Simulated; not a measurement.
# In$_{2}$Se$_{3}$: a faulty run and its cure

Someone meant to compute In$_{2}$Se$_{3}$ with PBE, plane waves and PAW and wrote this input.

```yaml
crystal:
  lattice:
    - [3.9754087609, 0.0, 0.0]
    - [1.986098734, 3.4440312671, 0.0]
    - [0.0164400351, 0.028333768, 9.864078364]
  atoms:
    - { symbol: In, position: [0.33315194, 0.33416877, 0.8103707] }
    - { symbol: In, position: [0.66684806, 0.66583123, 0.1896293] }
    - { symbol: Se, position: [0.0, 0.0, 0.0] }
    - { symbol: Se, position: [0.3334388, 0.33118431, 0.32365472] }
    - { symbol: Se, position: [0.6665612, 0.66881569, 0.67634528] }
total_charge: 1
basis:
  ecutwfc: 420
kpoints:
  mp_grid: { grid: [10, 10, 4] }
hamiltonian:
  xc: pbe
scf:
  occupations: { method: fixed }
output:
  forces: true
  stress: true
  eigenvalues: true
```

Command:

```bash
dft run input.yaml --threads 1 --pin off --max-ram 2560MiB --backend cpu --events-out ev --progress --plain --runs-dir out
```

From the log:

```text
Error: inconsistent input (scf.occupations.method, magnetization): a σ = 0 step fill (method: fixed, or a smearing width below the step floor) cannot realise an odd electron count (73) without a locked total moment — the per-k integer fill puts the same N_el/2 bands in each spin channel …
```

Problem. What is the cause?
A. An unconverged density accepted at the iteration limit
B. A charge on a gapped cell under fixed occupations
C. An SCF threshold too tight for the iterations allowed
D. Cartesian positions typed as fractional ones
E. Spin-orbit coupling without non-collinear spin

Solution. B. An odd number of electrons can't fill whole bands in two equal spin channels. The cure is a smearing, or a spin lock.

Mended input, as a difference:

```diff
 scf:
-  occupations: { method: fixed }
+  occupations: { method: gaussian, width: 0.05 }
```

The mended run converges, with no gap, a largest force of 0.337 eV/Å.

The mended run took 2.3 min on 1 thread of AMD EPYC (Zen 3), with other jobs on the host, peak memory 0.98 GiB.